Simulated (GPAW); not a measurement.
Runs of GPAW 26.7.0 on Cu. The structure is cubic, space group Fm-3m (No. 225). The conventional cell has a = 3.615 Å, b = 3.615 Å, c = 3.615 Å, α = 90.00°, β = 90.00°, γ = 90.00°. Cu (site symmetry m-3m) is surrounded by 12 Cu at 2.56 Å. 

| task | level | potentials or basis | U | cell | k mesh | cutoff (eV) | smearing | band path | band points | older calculator (legacy_gpaw) | eigensolver | U projector left unscaled | gap on the mesh (eV) | pressure (GPa) | V0 of scaled cells (Å³/atom) | B0 (GPa) |
| --- | --- | --- | --- | --- | --- | --- | --- | --- | --- | --- | --- | --- | --- | --- | --- | --- |
| single point | PBE | GPAW PAW data sets (gpaw-data 1.2.1), pw | - | as given | 13 × 13 × 13 | 600 | gaussian 0.016 eV | - | - | - | - | - | none | 3.1 | - | - |
| band structure | WC | PAW data sets generated in the run's folder for this functional, pw | - | as given | 13 × 13 × 13 | 600 | fermi-dirac 0.05 eV | GXWKGLUWLK,UX | 60 | - | - | - | - | -4.0 | - | - |
| equation of state | OLYP | PAW data sets generated in the run's folder for this functional, pw | - | as given | 13 × 13 × 13 | 600 | fermi-dirac 0.05 eV | - | - | - | davidson | - | - | - | 12.33 | 119 |
| single point | MS2+U | GPAW PAW data sets (gpaw-data 1.2.1), pw | Cu d U = 3 eV | as given | 13 × 13 × 13 | 600 | fermi-dirac 0.05 eV | - | - | - | - | no | none | -6.0 | - | - |
| equation of state | BLYP+D4 | PAW data sets generated in the run's folder for this functional, pw | - | as given | 13 × 13 × 13 | 600 | fermi-dirac 0.05 eV | - | - | - | davidson | - | - | - | 11.48 | 160 |
| qha | WC | PAW data sets generated in the run's folder for this functional, pw | - | relaxed | 8 × 8 × 8 | 510 | fermi-dirac 0.05 eV | - | - | - | - | - | none | 0.1 | - | - |
| equation of state | PBEint | PAW data sets generated in the run's folder for this functional, pw | - | as given | 13 × 13 × 13 | 600 | fermi-dirac 0.05 eV | - | - | - | - | - | - | - | (a) | 155 |
| equation of state | PW91+D3(BJ) | PAW data sets generated in the run's folder for this functional, pw | - | as given | 13 × 13 × 13 | 600 | fermi-dirac 0.05 eV | - | - | - | - | - | - | - | 11.63 | (b) |
| equation of state | RPBE+D3 | the program's PAW data sets (release 1.2.1) made for this functional, pw | - | as given | 13 × 13 × 13 | 600 | fermi-dirac 0.05 eV | - | - | - | - | - | - | - | 11.54 | 145 |
| equation of state | PBE | PAW data sets generated in the run's folder for this functional, pw | - | as given | 13 × 13 × 13 | 600 | fermi-dirac 0.05 eV | - | - | - | - | - | - | - | 12.08 | (c) |
| relaxation of cell and atoms | RPBE | the program's PAW data sets (release 1.2.1) made for this functional, pw | - | relaxed | 13 × 13 × 13 | 600 | fermi-dirac 0.05 eV | - | - | - | - | - | none | 0.0 | - | - |

Alike in all rows: no spin polarisation.

Fill in the values left out.

(a) 11.65; (b) 156; (c) 138.

Caveats: the PAW data sets were made with another functional, which shifts forces and pressure a little (some runs); U without spin polarisation on a metal has little footing (some runs); the U is typed as a test and isn't derived for this compound (some runs); the cutoff is short for stress and forces, so pressures can be off by a GPa or more (some runs); the density grid can change from cell to cell, which puts small steps into energies and stress (some runs); the real-space grid changes only in steps as the cell moves (some runs).

A k mesh can miss the band edges.

A gap of «none» marks a metal or a gap under the smearing width.

Not every run made on this cell is shown here.

Timing: 11 timed runs behind this took 11 s to 6.4 min of wall time each (median 61 s), on one thread of various AMD EPYC and Arm Neoverse processors. Among them: PBE single point, 11 s; RPBE+D3 equation of state, 27 s; RPBE cell relaxation, 37 s; OLYP equation of state, 61 s; PBE equation of state, 73 s; PBEint equation of state, 76 s. Each time covers all that its run computed. The hosts were shared with other jobs.
